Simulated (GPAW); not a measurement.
# SnTe (Fm-3m) in GPAW: further runs, part 2 of 2

GPAW 26.7.0. Earlier steps stand in the parts before.

## Step 3: Relaxation of cell and atoms, RPBE+D4, target pressure 1 GPa, at which the enthalpy is minimised

Contents of run.py:

```python
from ase.calculators.mixing import SumCalculator
from ase.filters import FrechetCellFilter
from ase.io import read, write
from ase.optimize import BFGS
from ase.units import GPa
from dftd4.ase import DFTD4
from gpaw import GPAW, PW

atoms = read('POSCAR')

calc = GPAW(mode=PW(600),
            xc='RPBE',
            kpts={'size': (7, 7, 7), 'gamma': True},
            occupations={'name': 'fermi-dirac', 'width': 0.05},
            nbands=19,
            convergence={'density': 1e-05, 'forces': 0.0001},
            maxiter=150,
            txt='gpaw.txt')
atoms.calc = SumCalculator([calc, DFTD4(method='rpbe')])
opt = BFGS(FrechetCellFilter(atoms, scalar_pressure=1 * GPa), trajectory='relax.traj', logfile='-')
done = opt.run(fmax=0.05, steps=100)
calc.write('gs.gpw')
write('result.traj', atoms)
print('Converged:', done)
print('Cell:', atoms.cell.cellpar().round(4))
print('Volume:', round(atoms.get_volume(), 4))
print(atoms.get_scaled_positions().round(5))
```

Contents of POSCAR:

```
SnTe
1.0
    0.0000000000      3.1508500000      3.1508500000
    3.1508500000      0.0000000000      3.1508500000
    3.1508500000      3.1508500000      0.0000000000
Te Sn
1 1
Direct
    0.5000000000      0.5000000000      0.5000000000
    0.0000000000      0.0000000000      0.0000000000
```

Potentials or basis: the program's PAW data sets (release 1.2.1) made for this functional, pw.

The run is started by

```console
OMP_NUM_THREADS=1 python run.py
```

gpaw.txt:

```text
__  _  _
 | _ |_)|_||  |
 |__||  | ||/\| - 26.7.0

Input parameters:
  mode=PW(ecut=600.0),
  convergence={'density': 1e-05, 'forces': 0.0001},
  kpts=MonkhorstPack(size=(7, 7, 7), gamma=True),
  maxiter=150,
  nbands=19,
  occupations=Occupations(name='fermi-dirac', width=0.05),
  xc=XC(name='RPBE')

Diagonalizing LCAO Hamiltonian
Converting LCAO to pw mode

                 Te

       Sn

Atoms  # Å, Bohr magnetons
|   | symbol |        x |        y |        z |    initial magnetic moments |
|---|--------|----------|----------|----------|-----------------------------|
| 0 |     Te | 3.150850 | 3.150850 | 3.150850 | ( 0.0000,  0.0000,  0.0000) |
| 1 |     Sn | 0.000000 | 0.000000 | 0.000000 | ( 0.0000,  0.0000,  0.0000) |

Unit cell  # Å
| periodic |        x |        y |        z |  lengths |    angles |
|----------|----------|----------|----------|----------|-----------|
|      yes | 0.000000 | 3.150850 | 3.150850 | 4.455975 | 60.000000 |
|      yes | 3.150850 | 0.000000 | 3.150850 | 4.455975 | 60.000000 |
|      yes | 3.150850 | 3.150850 | 0.000000 | 4.455975 | 60.000000 |

Number of symmetries: 48
Symmetry operations  # r_c * U_cc + t_c -> r_c
|    | kind |            matrix            |
|----|------|------------------------------|
|  0 |  σ   |  1, 0, 0,  1, 0,-1,  1,-1, 0 |
|  1 |  C2  |  1, 0, 0,  1,-1, 0,  1, 0,-1 |
|  2 |  E   |  1, 0, 0,  0, 1, 0,  0, 0, 1 |
|  3 |  σ   |  1, 0, 0,  0, 0, 1,  0, 1, 0 |
[... 487 lines left out ...]
| -0.000000 | -0.023702 | -0.000000 |
| -0.000000 | -0.000000 | -0.023702 |

Forces  # eV/Ang
|        x |        y |       z |
|----------|----------|---------|
|  0.00000 | -0.00000 | 0.00000 |  # Te   0
| -0.00000 |  0.00000 | 0.00000 |  # Sn   1

Interpolating wave functions to new cell

                Te

       Sn

Atoms  # Å, Bohr magnetons
|   | symbol |         x |         y |        z |    initial magnetic moments |
|---|--------|-----------|-----------|----------|-----------------------------|
| 0 |     Te |  3.106290 |  3.106290 | 3.106290 | ( 0.0000,  0.0000,  0.0000) |
| 1 |     Sn | -0.000000 | -0.000000 | 0.000000 | ( 0.0000,  0.0000,  0.0000) |

Unit cell  # Å
| periodic |        x |        y |        z |  lengths |    angles |
|----------|----------|----------|----------|----------|-----------|
|      yes | 0.000002 | 3.106289 | 3.106289 | 4.392956 | 59.999961 |
|      yes | 3.106289 | 0.000002 | 3.106289 | 4.392956 | 59.999961 |
|      yes | 3.106289 | 3.106289 | 0.000002 | 4.392956 | 59.999961 |

Number of symmetries: 12
Symmetry operations  # r_c * U_cc + t_c -> r_c
|    | kind |            matrix            |
|----|------|------------------------------|
|  0 |  E   |  1, 0, 0,  0, 1, 0,  0, 0, 1 |
|  1 |  σ   |  1, 0, 0,  0, 0, 1,  0, 1, 0 |
|  2 |  σ   |  0, 1, 0,  1, 0, 0,  0, 0, 1 |
|  3 |  C3  |  0, 1, 0,  0, 0, 1,  1, 0, 0 |
|  4 |  C3  |  0, 0, 1,  1, 0, 0,  0, 1, 0 |
|  5 |  σ   |  0, 0, 1,  0, 1, 0,  1, 0, 0 |
|  6 |  C2  |  0, 0,-1,  0,-1, 0, -1, 0, 0 |
|  7 |  S6  |  0, 0,-1, -1, 0, 0,  0,-1, 0 |
|  8 |  S6  |  0,-1, 0,  0, 0,-1, -1, 0, 0 |
[... 192 lines left out ...]
Gap: 0.599 eV
Transition (v -> c):
  (s=0, k=43, n=9, [0.43, 0.43, 0.43]) -> (s=0, k=25, n=10, [0.43, 0.00, 0.00])
Direct/indirect transitions are different
Direct gap: 0.599 eV
Transition at: (s=0, k=43, n=9, [0.43, 0.43, 0.43])

Stress tensor  # eV/Ang^3
|         x |         y |         z |
|-----------|-----------|-----------|
| -0.035850 | -0.000000 | -0.000000 |
| -0.000000 | -0.035850 | -0.000000 |
| -0.000000 | -0.000000 | -0.035850 |

Forces  # eV/Ang
|        x |        y |        z |
|----------|----------|----------|
|  0.00000 |  0.00000 |  0.00000 |  # Te   0
| -0.00000 | -0.00000 | -0.00000 |  # Sn   1

# Writing to gs.gpw (mode='')
```

stdout:

```text
Step          Energy          fmax
BFGS:    0       -8.287088        0.374912
BFGS:    1       -8.292510        0.304426
BFGS:    2       -8.302442        0.017575
Converged: True
Cell: [ 4.393  4.393  4.393 60.    60.    60.   ]
Volume: 59.9453
[[0.5 0.5 0.5]
 [0.  0.  0. ]]
```

What came out:

* Free energy: -8.6767 eV
* Relaxed volume: 29.97 Å³/atom
* Relaxed cell: a = 4.393 Å, b = 4.393 Å, c = 4.393 Å, α = 60.00°, β = 60.00°, γ = 60.00°
* Space group after relaxing (to 0.05 Å): Fm-3m (No. 225)
* Energy change on relaxing (the enthalpy is what falls): +0.5 meV/atom
* Ionic steps: 3
* Pressure after relaxing: 1.1 GPa
* Dispersion energy per atom: -0.833 eV

Step by step:
| step | energy change (eV) | largest force (eV/Å) | pressure (GPa) | volume (Å³) |
| --- | --- | --- | --- | --- |
| 1 | 0.0000 | 0.0000 | -0.92 | 62.56 |
| 2 | -0.0023 | 0.0000 | -0.57 | 62.06 |
| 3 | 0.0010 | 0.0000 | 1.09 | 59.95 |

Final structure:
```cif
data_structure
_symmetry_space_group_name_H-M 'P 1'
_symmetry_Int_Tables_number 1
_cell_length_a 4.3930
_cell_length_b 4.3930
_cell_length_c 4.3930
_cell_angle_alpha 60.000
_cell_angle_beta 60.000
_cell_angle_gamma 60.000
_cell_volume 59.95
loop_
_atom_site_label
_atom_site_type_symbol
_atom_site_fract_x
_atom_site_fract_y
_atom_site_fract_z
_atom_site_occupancy
Te1 Te 0.50000 0.50000 0.50000 1
Sn1 Sn 0.00000 0.00000 0.00000 1
```

Caveat: this odd mesh misses L, where the gap lies, so gap, dielectric constants and Born charges aren't listed; the real-space grid changes only in steps as the cell moves.

## Step 4: Relaxation of cell and atoms, revPBE+D3(BJ)

Contents of run.py:

```python
from ase.calculators.mixing import SumCalculator
from ase.filters import FrechetCellFilter
from ase.io import read, write
from ase.optimize import BFGS
from dftd3.ase import DFTD3
from gpaw import GPAW, PW

atoms = read('SnTe.xyz')

calc = GPAW(mode=PW(600),
            xc='revPBE',
            kpts={'size': (7, 7, 7), 'gamma': True},
            occupations={'name': 'fermi-dirac', 'width': 0.05},
            nbands=19,
            convergence={'density': 1e-05, 'forces': 0.0001},
            maxiter=150,
            txt='gpaw.txt')
atoms.calc = SumCalculator([calc, DFTD3(method='revpbe', damping='d3bj')])
opt = BFGS(FrechetCellFilter(atoms), trajectory='relax.traj', logfile='-')
done = opt.run(fmax=0.01, steps=40)
calc.write('gs.gpw')
write('result.traj', atoms)
print('Converged:', done)
print('Cell:', atoms.cell.cellpar().round(4))
print('Volume:', round(atoms.get_volume(), 4))
print(atoms.get_scaled_positions().round(5))
```

Contents of SnTe.xyz:

```xyz
2
Lattice="0.0000000000 3.1508500000 3.1508500000 3.1508500000 0.0000000000 3.1508500000 3.1508500000 3.1508500000 0.0000000000" Properties=species:S:1:pos:R:3 pbc="T T T"
Te     3.1508500000      3.1508500000      3.1508500000
Sn     0.0000000000      0.0000000000      0.0000000000
```

The run is started by

```console
OMP_NUM_THREADS=1 python run.py
```

Results (log left out):

- Free energy: -8.6969 eV
- Relaxed volume: 30.56 Å³/atom
- Relaxed cell: a = 4.422 Å, b = 4.422 Å, c = 4.422 Å, α = 60.00°, β = 60.00°, γ = 60.00°
- Space group after relaxing (to 0.05 Å): Fm-3m (No. 225)
- Energy gained by relaxing: 2.2 meV/atom
- Ionic steps: 3
- Pressure after relaxing: 0.0 GPa
- Dispersion energy per atom: -0.770 eV

Step by step:
| step | energy change (eV) | largest force (eV/Å) | pressure (GPa) | volume (Å³) |
| --- | --- | --- | --- | --- |
| 1 | 0.0000 | 0.0000 | -1.01 | 62.56 |
| 2 | -0.0015 | 0.0000 | -0.83 | 62.30 |
| 3 | -0.0045 | 0.0000 | 0.03 | 61.12 |

Final structure:
```cif
data_structure
_symmetry_space_group_name_H-M 'P 1'
_symmetry_Int_Tables_number 1
_cell_length_a 4.4215
_cell_length_b 4.4215
_cell_length_c 4.4215
_cell_angle_alpha 60.000
_cell_angle_beta 60.000
_cell_angle_gamma 60.000
_cell_volume 61.12
loop_
_atom_site_label
_atom_site_type_symbol
_atom_site_fract_x
_atom_site_fract_y
_atom_site_fract_z
_atom_site_occupancy
Te1 Te 0.50000 0.50000 0.50000 1
Sn1 Sn 0.00000 0.00000 0.00000 1
```

Levels at points of the mesh, in eV from the Fermi level:
```tsv
k point	band 6	band 7	band 8	band 9	band 10	band 11	band 12	band 13	band 14	band 15
(0.00, 0.00, 0.00)	-13.06	-4.62	-2.33	-2.33	-2.33	3.31	3.31	3.31	4.63	4.63
```

Caveat: this odd mesh misses L, where the gap lies, so gap, dielectric constants and Born charges aren't listed; the real-space grid changes only in steps as the cell moves.

## Step 5: The runs side by side

```csv
level,cell,fmax,max steps,target pressure,pressure (GPa),relaxed volume (Å³/atom)
RPBE+D3(BJ),relaxed,0.02 eV/Å,100,-,0.0,25.13
RPBE+D4,relaxed to 1 GPa,0.05 eV/Å,100,1 GPa,1.1,-
revPBE+D3(BJ),relaxed,0.01 eV/Å,40,-,0.0,30.56
```

Alike in all rows: task relaxation of cell and atoms; potentials or basis the program's PAW data sets (release 1.2.1) made for this functional, pw; no spin polarisation; k mesh 7 × 7 × 7; cutoff (eV) 600; smearing fermi-dirac 0.05 eV.

Caveats: the real-space grid changes only in steps as the cell moves; the volume moved by over 15 % at a fixed basis, so the end points are rough (some runs); the volume moved by -20 % from the deposited cell, more than functionals usually miss (some runs).

Absolute energies hang on the potentials; compare differences alone.
